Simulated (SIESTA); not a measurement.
## TiPd under changes of volume

One of the cells (15.785 Å³/atom); the others are scaled copies at fixed shape and fractional positions:

```
Pd Ti
1.0
     2.79920    0.00000    0.00000
     0.00000    4.58777    0.00000
    -0.26010    0.00000    4.91665
Pd Ti
2 2
Direct
  0.51180 0.25000 0.18446
  0.48820 0.75000 0.81554
  0.95479 0.25000 0.70033
  0.04521 0.75000 0.29967
```

The cell comes from a database or a generator and needn't be the stable form of this composition.

```yaml
Program: SIESTA 5.4.2
Functional: PBEsol
Potentials_or_basis: PseudoDojo 0.4 standard (PBEsol files)
Basis: DZP (energy shift 0.003 Ry; two zetas on semicore shells)
Grid_cutoff: 800 Ry
Energy_shift: 0.003 Ry
k_mesh: 10 × 6 × 6
Occupations: fermi-dirac, width 0.05 eV
Spin: no spin polarisation
```

```tsv
volume (Å³/atom)	energy over the lowest point (meV/atom)	pressure (GPa)	largest force (eV/Å)
14.547	13.14	7.6	0.208
14.856	2.71	3.4	0.128
15.166	0.00	-0.4	0.060
15.785	14.69	-6.7	0.052
16.095	30.36	-9.4	0.102
16.404	?	?	?
```

Problem. What does the run at 16.404 Å³/atom give?

Solution. Energy over the lowest point 50.91 meV/atom; pressure -11.8 GPa; largest force 0.142 eV/Å.

Worked out: A Birch-Murnaghan fit of order 3 (a polynomial in V^(-2/3)) to the other rows has its minimum at 15.12 Å³/atom with B0 = V·E''(V) = 178 GPa and B' = 5.3 at fixed shape and positions, which overstates the stiffness. It gives 50.68 meV/atom at 16.404 Å³/atom, against the run's 50.91, and -dE/dV = -11.6 GPa, against -11.8.

Energies are extrapolated to zero smearing.

Caveats: the basis of atomic orbitals isn't converged, which shifts pressures, moduli and gaps.

Time and hardware: 6 timed runs behind this (PBEsol single point; inputs of 4 atoms) needed 2.7 to 3 min of wall time each (median 2.9 min), on one thread of Intel Xeon Platinum 8488C (Sapphire Rapids). Launch command of the longest: `siesta < TiPd.fdf > TiPd.out 2>&1`. The hosts were shared with other jobs, which can slow a run.
